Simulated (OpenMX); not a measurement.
# ZrB (Fm-3m) in OpenMX: reference runs

Reference runs on ZrB: the cell as given and a disturbed copy.

Program: OpenMX 3.8.5. These are calculated values, not measurements. Logs are shortened: lines on timing, memory, paths and dates and some standing lists are left out, and cuts for length are marked.

**1. Starting point**

It takes space group Fm-3m (No. 225, cubic). The conventional cell has a = 4.650 Å, b = 4.650 Å, c = 4.650 Å, α = 90.00°, β = 90.00°, γ = 90.00°. Around Zr (site symmetry m-3m) lie 6 B at 2.33 Å. B (site symmetry m-3m) is surrounded by 6 Zr at 2.33 Å.

**2. Single point, PBE**

ZrB.dat reads:

```
System.CurrrentDirectory             ./
System.Name                          ZrB
DATA.PATH                            ./DFT_DATA13
level.of.stdout                      1
level.of.fileout                     0
Species.Number                       2
<Definition.of.Atomic.Species
  Zr  Zr7.0-s3p2d2           Zr_PBE13
  B   B7.0-s2p2d1            B_PBE13
Definition.of.Atomic.Species>

Atoms.Number                         2
Atoms.SpeciesAndCoordinates.Unit     FRAC
<Atoms.SpeciesAndCoordinates
    1  Zr    0.0000000000    0.0000000000    0.0000000000   6.000  6.000
    2  B     0.5000000000    0.5000000000    0.5000000000   1.500  1.500
Atoms.SpeciesAndCoordinates>

Atoms.UnitVectors.Unit               Ang
<Atoms.UnitVectors
     0.0000000000    2.3250000000    2.3250000000
     2.3250000000    0.0000000000    2.3250000000
     2.3250000000    2.3250000000    0.0000000000
Atoms.UnitVectors>

scf.XcType                           GGA-PBE
scf.SpinPolarization                 off
scf.ElectronicTemperature            580.226
scf.energycutoff                     400.0
scf.maxIter                          100
scf.EigenvalueSolver                 band
scf.Kgrid                            11 11 11
scf.Mixing.Type                      rmm-diisk
scf.Init.Mixing.Weight               0.05
scf.Min.Mixing.Weight                0.001
scf.Max.Mixing.Weight                0.3
scf.Mixing.History                   25
scf.Mixing.StartPulay                8
scf.criterion                        1.0e-8
scf.stress.tensor                    on
MD.Type                              nomd
```

Potentials or basis: OpenMX 2013 PBE set, Zr7.0-s3p2d2, B7.0-s2p2d1, grid cutoff 400 Ry.

Started as:

```console
> openmx ZrB.dat -nt 1 > ZrB.std
```

ZrB.out:

```text
Required cutoff energy (Ryd) for 3D-grids = 400.0000
      Used cutoff energy (Ryd) for 3D-grids = 392.6606, 392.6606, 392.6606
  Num. of grids of a-, b-, and c-axes = 32, 32, 32

  Num.Grid1.    32
  Num.Grid2.    32
  Num.Grid3.    32

  Cell_Volume =    169.627153647687 (Bohr^3)
  GridVol     =      0.005176609914 (Bohr^3)
  Cell vectors (bohr) of the grid cell (gtv)
    gtv_a =  0.000000000000,  0.137300403858,  0.137300403858
    gtv_b =  0.137300403858,  0.000000000000,  0.137300403858
    gtv_c =  0.137300403858,  0.137300403858,  0.000000000000
    |gtv_a| =  0.194172093255
    |gtv_b| =  0.194172093255
    |gtv_c| =  0.194172093255

***********************************************************

***********************************************************
                  SCF history at MD= 1
***********************************************************

   SCF=   1  NormRD=  1.000000000000  Uele= -14.032722998673
   SCF=   2  NormRD=  0.911041802084  Uele= -14.056028823699
   SCF=   3  NormRD=  0.344795558928  Uele= -14.168460342358
   SCF=   4  NormRD=  0.166551407997  Uele= -14.196618687743
   SCF=   5  NormRD=  0.103688871403  Uele= -14.198381991891
   SCF=   6  NormRD=  0.070280355903  Uele= -14.194775369014
   SCF=   7  NormRD=  0.048625448103  Uele= -14.191139640311
   SCF=   8  NormRD=  0.033852442831  Uele= -14.188461968774
   SCF=   9  NormRD=  0.001530274408  Uele= -14.182824310369
   SCF=  10  NormRD=  0.000700261693  Uele= -14.183650598378
   SCF=  11  NormRD=  0.000011131096  Uele= -14.183493549651
   SCF=  12  NormRD=  0.000000563964  Uele= -14.183494544815
   SCF=  13  NormRD=  0.000000052329  Uele= -14.183494502793
   SCF=  14  NormRD=  0.000000008606  Uele= -14.183494505720

***********************************************************
        Total energy (Hartree) at MD = 1
***********************************************************

  Uele.        -14.183494505720

  Ukin.         16.767686662009
  UH0.        -871.504794908000
  UH1.           0.013514198863
  Una.         -29.623198624921
  Unl.           8.506657590781
  Uxc0.         -4.487916296708
  Uxc1.         -4.487916296708
  Ucore.       833.481138470171
  Uhub.          0.000000000000
  Ucs.           0.000000000000
  Uzs.           0.000000000000
  Uzo.           0.000000000000
  Uef.           0.000000000000
[... 87 lines left out ...]
    9   -0.17294347485633  -0.17294347485633
   10   -0.17294344181811  -0.17294344181811
   11   -0.15497060792041  -0.15497060792041
   12   -0.15492417170976  -0.15492417170976
   13   -0.15492414915195  -0.15492414915195
   14    0.25607950338714   0.25607950338714
   [... 18 higher levels ...]

***********************************************************
                   Mulliken populations
***********************************************************

  Total spin moment (muB)   0.000000000

                    Up spin      Down spin     Sum           Diff
      1   Zr      6.104590235  6.104590235  12.209180471   0.000000000
      2    B      1.395409765  1.395409765   2.790819529   0.000000000

 Sum of MulP: up   =     7.50000 down          =     7.50000
              total=    15.00000 ideal(neutral)=    15.00000

  Decomposed Mulliken populations

    1   Zr          Up spin      Down spin     Sum           Diff
            multiple
  s           0    1.002843975  1.002843975   2.005687950   0.000000000
   sum over m      1.002843975  1.002843975   2.005687950   0.000000000
  s           1    0.272602025  0.272602025   0.545204050   0.000000000
   sum over m      0.272602025  0.272602025   0.545204050   0.000000000
  s           2    0.015915792  0.015915792   0.031831583   0.000000000
   sum over m      0.015915792  0.015915792   0.031831583   0.000000000
   sum over m+mul  1.291361792  1.291361792   2.582723583   0.000000000
  px          0    1.001684123  1.001684123   2.003368246   0.000000000
  py          0    1.001684126  1.001684126   2.003368251   0.000000000
  pz          0    1.001684134  1.001684134   2.003368267   0.000000000
   sum over m      3.005052382  3.005052382   6.010104765   0.000000000
  px          1    0.132481957  0.132481957   0.264963915   0.000000000
  py          1    0.132481427  0.132481427   0.264962854   0.000000000
  pz          1    0.132481377  0.132481377   0.264962754   0.000000000
   sum over m      0.397444762  0.397444762   0.794889523   0.000000000
   sum over m+mul  3.402497144  3.402497144   6.804994288   0.000000000
  d3z^2-r^2   0    0.351582230  0.351582230   0.703164460   0.000000000
  dx^2-y^2    0    0.351581977  0.351581977   0.703163954   0.000000000
  dxy         0    0.233683673  0.233683673   0.467367347   0.000000000
  dxz         0    0.233683460  0.233683460   0.467366920   0.000000000
  dyz         0    0.233684507  0.233684507   0.467369014   0.000000000
   sum over m      1.404215847  1.404215847   2.808431695   0.000000000
  d3z^2-r^2   1    0.009011400  0.009011400   0.018022800   0.000000000
  dx^2-y^2    1    0.009011301  0.009011301   0.018022603   0.000000000
  dxy         1   -0.003835750 -0.003835750  -0.007671500   0.000000000
  dxz         1   -0.003835745 -0.003835745  -0.007671491   0.000000000
  dyz         1   -0.003835753 -0.003835753  -0.007671507   0.000000000
   sum over m      0.006515453  0.006515453   0.013030905   0.000000000
   sum over m+mul  1.410731300  1.410731300   2.821462600   0.000000000

    2    B          Up spin      Down spin     Sum           Diff
            multiple
  s           0    0.473601699  0.473601699   0.947203398   0.000000000
   sum over m      0.473601699  0.473601699   0.947203398   0.000000000
  s           1   -0.001643236 -0.001643236  -0.003286472   0.000000000
   sum over m     -0.001643236 -0.001643236  -0.003286472   0.000000000
   sum over m+mul  0.471958463  0.471958463   0.943916926   0.000000000
  px          0    0.309106427  0.309106427   0.618212854   0.000000000
  py          0    0.309105676  0.309105676   0.618211353   0.000000000
  pz          0    0.309106300  0.309106300   0.618212601   0.000000000
   sum over m      0.927318404  0.927318404   1.854636808   0.000000000
  px          1   -0.015235034 -0.015235034  -0.030470068   0.000000000
  py          1   -0.015234942 -0.015234942  -0.030469885   0.000000000
  pz          1   -0.015234970 -0.015234970  -0.030469939   0.000000000
   sum over m     -0.045704946 -0.045704946  -0.091409892   0.000000000
   sum over m+mul  0.881613458  0.881613458   1.763226916   0.000000000
  d3z^2-r^2   0    0.006011958  0.006011958   0.012023916   0.000000000
  dx^2-y^2    0    0.006011950  0.006011950   0.012023899   0.000000000
  dxy         0    0.009937964  0.009937964   0.019875928   0.000000000
  dxz         0    0.009937945  0.009937945   0.019875891   0.000000000
  dyz         0    0.009938027  0.009938027   0.019876054   0.000000000
   sum over m      0.041837844  0.041837844   0.083675688   0.000000000
   sum over m+mul  0.041837844  0.041837844   0.083675688   0.000000000

***********************************************************
       xyz-coordinates (Ang) and forces (Hartree/Bohr)
***********************************************************

<coordinates.forces
  2
    1    Zr     0.00000   0.00000   0.00000   0.000000000196 -0.000000000000 -0.000000000000
    2     B     2.32500   2.32500   2.32500  -0.000000000196  0.000000000000  0.000000000000
coordinates.forces>

***********************************************************
       Fractional coordinates of the final structure
***********************************************************

     1     Zr     0.00000000000000   0.00000000000000   0.00000000000000
     2      B     0.50000000000000   0.50000000000000   0.50000000000000
```

ZrB.std:

```text
*******************************************************
 Welcome to OpenMX   Ver. 3.8.5
 Copyright (C), 2002-2014, T. Ozaki
 OpenMX comes with ABSOLUTELY NO WARRANTY.
 This is free software, and you are welcome to
 redistribute it under the constitution of the GNU-GPL.
*******************************************************
[... 216 lines left out ...]
  Uzs   =       0.000000000000
  Uzo   =       0.000000000000
  Uef   =       0.000000000000
  UvdW  =       0.000000000000
  Utot  =     -51.334829204513

*******************************************************
             MD or geometry opt. at MD = 1
*******************************************************

outputting data on grids to files...

The calculation was normally finished.
```

Run time: 3.8 min. Hardware: 1 thread of Intel Xeon 6975P-C (Granite Rapids), shared host; peak memory 0.61 GiB.

Results:

* Free energy: -1396.9011 eV
* Pressure: 35.2 GPa
* Band gap on the k mesh: none (metal or under the smearing width)

Caveat: the pressure on the cell as given is tens of GPa; the basis of atomic orbitals isn't converged, which shifts pressures, moduli and gaps.

**3. Single point, PBE (atoms moved at random, drawn with an rms of 0.05 Å)**

ZrB.dat: that of step 2 with these lines changed.

```diff
@@ -14,4 +14,4 @@
 <Atoms.SpeciesAndCoordinates
-    1  Zr    0.0000000000    0.0000000000    0.0000000000   6.000  6.000
-    2  B     0.5000000000    0.5000000000    0.5000000000   1.500  1.500
+    1  Zr   -0.0015920000    0.0098860000    0.0041700000   6.000  6.000
+    2  B     0.5024290000    0.4913190000    0.5152160000   1.500  1.500
 Atoms.SpeciesAndCoordinates>
```

Potentials or basis: OpenMX 2013 PBE set, Zr7.0-s3p2d2, B7.0-s2p2d1, grid cutoff 400 Ry.

Started as:

```console
> openmx ZrB.dat -nt 1 > ZrB.std
```

Wall time 2.4 min (1 thread of Intel Xeon 6975P-C (Granite Rapids), shared host); peak memory 0.62 GiB.

Results (log left out):

```yaml
Free_energy: -1396.8864 eV
Pressure: 35.4 GPa
Largest_force: 0.560 eV/Å
Band_gap_on_the_k_mesh: none (metal or under the smearing width)
```

Forces in eV/Å, atoms in the order of the input:
```
Zr  -0.190  0.378 -0.366
B    0.188 -0.380  0.366
```

Caveat: the basis of atomic orbitals isn't converged, which shifts pressures, moduli and gaps.
